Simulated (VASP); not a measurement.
Runs of VASP 6.6.1 on BeSe. The structure is cubic, space group F-43m (No. 216). Conventional cell: a = 5.070 Å, b = 5.070 Å, c = 5.070 Å, α = 90.00°, β = 90.00°, γ = 90.00°. Se (site symmetry -43m) has 4 Be at 2.20 Å as nearest neighbours. Be (site symmetry -43m) has 4 Se at 2.20 Å as nearest neighbours. 

| task | level | potentials or basis | spin | cell | k mesh | cutoff (eV) | smearing | atoms held fixed (from 0) | grid for exact exchange (PRECFOCK) | exchange at q = 0 | other keys | mesh quality | pressure (GPa) |
| --- | --- | --- | --- | --- | --- | --- | --- | --- | --- | --- | --- | --- | --- |
| density of states | vdW-DF | VASP PAW PBE potentials, release 64 (Se, Be) | SOC, no magnetisation | volume scaled by 1.25 | 7 × 7 × 7 | 520 | tetrahedron | - | - | - | IMIX = 1; AMIX = 0.1 | not flagged | -6.8 |
| relaxation of cell and atoms | BLYP | VASP PAW PBE potentials, release 64 (Se, Be) | SOC, no magnetisation | relaxed from: atoms moved at random, drawn with an rms of 0.05 Å | 7 × 7 × 7 | 600 | fermi-dirac 0.1 eV | - | - | - | - | not flagged | 0.0 |
| relaxation of the atoms | PBEsol | VASP PAW PBE potentials, release 64 (Se_GW, Be_GW) | SOC, no magnetisation | atoms relaxed from: volume scaled by 0.88 | 7 × 7 × 7 | 550 | tetrahedron | [0] | - | - | EDIFFG = -0.02; LMAXMIX = 6; EDIFF = 1e-08 | not flagged | 18.2 |
| single point | r2SCANh+D3(BJ) | VASP PAW PBE potentials, release 64 (Se, Be) | off | as given | 5 × 5 × 5 | 520 | gaussian 0.1 eV | - | Normal | truncated | - | coarse | (a) |

Fill in the values left out.

(a) 3.1.

Caveats: some runs use coarse meshes; the PAW data sets were made with another functional, which shifts forces and pressure a little; the relaxation stopped at its first step, so nothing moved (some runs); an odd mesh through Γ misses points on the zone boundary, where band edges often lie (some runs).

Runs at the PBE level aren't shown here.

Time and hardware: 4 timed runs behind this (inputs of 2 atoms) took 28 s to 21 min of wall time each, on one MPI rank of AMD EPYC 9R45 (Zen 5). Of these: PBEsol relaxation with spin-orbit coupling, 28 s; r2SCANh+D3(BJ) single point, 2.1 min; BLYP cell relaxation with spin-orbit coupling, 21 min. Launch command of the longest: `mpirun -np 1 vasp_ncl > vasp.out`. This isn't a like-for-like benchmark. The hosts were shared, so the times are rough.
